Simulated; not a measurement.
Crystal: ThSi2.

```
Th Si
1.0
     3.98500    0.00000    0.00000
    -1.99250    3.45111    0.00000
     0.00000    0.00000    4.22000
Th Si
1 2
Direct
  0.00000 0.00000 0.00000
  0.66667 0.33333 0.50000
  0.33333 0.66667 0.50000
```

Program: an electronic-structure code. Alike in all runs: task band structure; potentials or basis all-electron LAPW, scalar-relativistic; no spin polarisation; cell as given; k mesh 8 × 8 × 6; smearing fermi-dirac 0.05 eV; basis error allowed 0.002 eV/atom.

Q: Order these runs on this cell by their pressure, lowest first.
A. level LDA; cutoff (eV) 212
B. level PBEsol; cutoff (eV) 211
C. level r2SCAN; cutoff (eV) 211

A: A (1.5 GPa), B (3.5 GPa), C (6.8 GPa).

Run times: 3 timed runs behind this (inputs of 3 atoms) needed 6 to 6.3 s of wall time each, on 4 threads of AMD EPYC 7R43 (Zen 3). The hosts were shared, and the program was a development build.
